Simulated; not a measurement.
Density of states of TiAl2 (Cmmm, a = 3.933 Å, b = 12.149 Å, c = 4.008 Å, α = 90.00°, β = 90.00°, γ = 90.00°), in states per eV and primitive cell, averaged over bins of 0.4 eV. Theory: DFT PBE, scalar-relativistic, plane waves, PAW.

Settings: cutoff 420 eV, Γ-centred mesh 10×10×10 on the computed 6-atom cell, Gaussian smearing of 0.10 eV; no spin polarisation.

The cell is relaxed at this level. The states (both spins) are summed by tetrahedra on a 15×15×15 mesh at the self-consistent density. Energies are bin centres; the table starts no lower than −8 eV and ends at 6 eV, or lower where the solved bands end.

It is a metal at this level.

```csv
E − E_F (eV),total,Ti 3d,Al 3p,Al 3s,Ti 4s
-7.85,1.13,0.04,0.51,0.44,0.11
-7.45,0.95,0.04,0.43,0.35,0.09
-7.05,1.08,0.06,0.49,0.39,0.10
-6.65,1.43,0.09,0.67,0.49,0.12
-6.25,1.43,0.11,0.67,0.50,0.10
-5.85,1.51,0.14,0.70,0.54,0.09
-5.45,1.78,0.21,0.80,0.64,0.08
-5.05,1.66,0.25,0.70,0.61,0.05
-4.65,1.77,0.30,0.78,0.59,0.06
-4.25,1.60,0.29,0.76,0.44,0.07
-3.85,1.97,0.38,1.05,0.38,0.11
-3.45,2.04,0.40,1.15,0.33,0.10
-3.05,2.48,0.55,1.43,0.33,0.11
-2.65,2.98,0.74,1.80,0.29,0.09
-2.25,3.55,1.13,2.04,0.22,0.08
-1.85,4.66,1.98,2.23,0.27,0.09
-1.45,3.86,1.99,1.51,0.19,0.10
-1.05,3.92,2.29,1.33,0.15,0.06
-0.65,3.40,2.17,0.97,0.13,0.06
-0.25,3.42,2.36,0.78,0.12,0.06
0.15,2.45,1.78,0.44,0.09,0.05
0.55,3.79,2.75,0.66,0.13,0.10
0.95,5.43,4.05,0.84,0.16,0.14
1.35,7.28,5.50,1.01,0.22,0.26
1.75,7.36,5.67,0.97,0.20,0.21
2.15,2.97,1.79,0.64,0.17,0.12
2.55,2.41,1.00,0.51,0.30,0.34
2.95,3.86,1.67,0.80,0.78,0.24
3.35,5.15,2.30,1.18,1.18,0.13
3.75,4.38,1.53,1.18,1.07,0.15
4.15,2.98,0.83,0.90,0.75,0.11
4.55,3.13,0.73,1.10,0.75,0.13
4.95,3.43,0.70,1.31,0.64,0.17
5.35,3.45,0.63,1.41,0.57,0.19
5.75,3.45,0.56,1.48,0.51,0.22
```

The columns after the total are the main Löwdin projections on the occupied valence shells of the potentials; 2 others are left out. The rest of the total lies in those, in shells that are empty in the free atom, which aren't projected, and between the atoms.

Timing: 3 timed runs behind this took 1.9 s to 3.2 min of wall time each, on 1 to 4 threads of Intel Xeon Platinum 8259CL (Skylake/Cascade Lake), where recorded. For example: PBE single point, 3.2 min on one thread. Launch command of the longest: `dft run input.yaml --threads 1 --pin off --max-ram 2560MiB --backend cpu --events-out ev --progress --plain --runs-dir out`. Some hosts were shared, and the program was a development build.
